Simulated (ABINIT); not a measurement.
CaF2 (Fluorite) in ABINIT: the effect of strain

Crystal: CaF2 (Fluorite).

```
Ca F
1.0
     0.00000    2.73100    2.73100
     2.73100    0.00000    2.73100
     2.73100    2.73100    0.00000
Ca F
1 2
Direct
  0.00000 0.00000 0.00000
  0.75000 0.75000 0.75000
  0.25000 0.25000 0.25000
```

The cell isn't the ideal one: uniaxial strain of 0 %.

Alike in all runs:

| Property | Result |
| --- | --- |
| Program | ABINIT 10.8.3 (patched build) |
| Task | single point |
| Functional | PBE |
| Potentials or basis | JTH PAW PBE v2.0 |
| Cutoff | 626 eV |
| k mesh | 8 × 8 × 8 |
| Occupations | fermi-dirac, width 0.05 eV |
| Spin | no spin polarisation |
| Fine-grid cutoff | 1224.51 eV |

| strain | gap on the mesh (eV) | pressure (GPa) |
| --- | --- | --- |
| uniaxial 0 per cent | 7.29 | 2.0 |
| uniaxial minus 4 per cent | 7.33 | 5.8 |
| uniaxial minus 2 per cent | 7.32 | 3.8 |
| uniaxial minus 1 per cent | ? | ? |
| uniaxial 1 per cent | 7.21 | 1.1 |
| uniaxial 2 per cent | 7.13 | 0.3 |
| uniaxial 4 per cent | 6.95 | -1.1 |

**Question.** What does the run with strain uniaxial minus 1 per cent give?

**Answer.** gap on the mesh 7.31 eV; pressure 2.8 GPa.

A k mesh can miss the band edges.

Run times: 7 timed runs behind this (PBE single point; inputs of 3 atoms) took 54 s to 2.2 min of wall time each (median 94 s), on one thread of AMD EPYC 7571. Launch command: `abinit run.abi > log 2>&1`. The hosts were shared with other jobs.
